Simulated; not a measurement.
# Relaxing GaBi

Level of theory: DFT PBE, scalar-relativistic, plane waves, PAW. Cutoff 420 eV, Γ-centred k mesh, Gaussian smearing, no spin polarisation in the final step.

The start is a database structure of GaBi, space group F-43m (No. 216).

```yaml
crystal:
  lattice:
    - [0.00000, 3.18266, 3.18266]
    - [3.18266, 0.00000, 3.18266]
    - [3.18266, 3.18266, 0.00000]
  atoms:
    - { symbol: Ga, position: [0.25000, 0.25000, 0.25000] }
    - { symbol: Bi, position: [0.00000, 0.00000, 0.00000] }
```

Steps on the 16×16×16 mesh (2 atoms). 4 of 4 steps are shown, and the free energy counts from the last. Trial steps that were taken back and renewals of the plane-wave basis can be among the rows.

| step | ΔF (meV/atom) | V (Å³/atom) | P (GPa) |
| --- | --- | --- | --- |
| 1 | 6.1 | 32.24 | 1.56 |
| 2 | 1.0 | 34.03 | -0.49 |
| 3 | 0.2 | 33.58 | -0.04 |
| 4 | 0.0 | 33.58 | -0.04 |

A final relaxation ran on a 16×16×16 mesh. The relaxed crystal, F-43m (No. 216):

```cif
data_structure
_symmetry_space_group_name_H-M 'F-43m'
_symmetry_Int_Tables_number 216
_cell_length_a 6.4524
_cell_length_b 6.4524
_cell_length_c 6.4524
_cell_angle_alpha 90.000
_cell_angle_beta 90.000
_cell_angle_gamma 90.000
_cell_volume 268.64
loop_
_atom_site_label
_atom_site_type_symbol
_atom_site_symmetry_multiplicity
_atom_site_Wyckoff_symbol
_atom_site_fract_x
_atom_site_fract_y
_atom_site_fract_z
_atom_site_occupancy
Ga1 Ga 4 c 0.25000 0.25000 0.25000 1
Bi1 Bi 4 a 0.00000 0.00000 0.00000 1
```

```json
{
 "Volume per atom": "33.58 Å³",
 "Density": "6.89 g/cm³",
 "Energy over the elements": "0.01 eV/atom",
 "Gap on the 16×16×16 mesh": "0 eV (a metal)"
}
```

Energies over the elements count from the elements' standard structures at the same level, with no empirical corrections.

The final run used a 16×16×16 mesh on its 2-atom cell and 0.10 eV smearing. For metals, differences of a few meV/atom aren't resolved. Spin–orbit coupling is left out.

Symmetry constrained the relaxation, so the result can be a saddle point.

Cost: 2 runs of about 1.4 core-minutes in all, on Arm Neoverse V2 (shared hosts).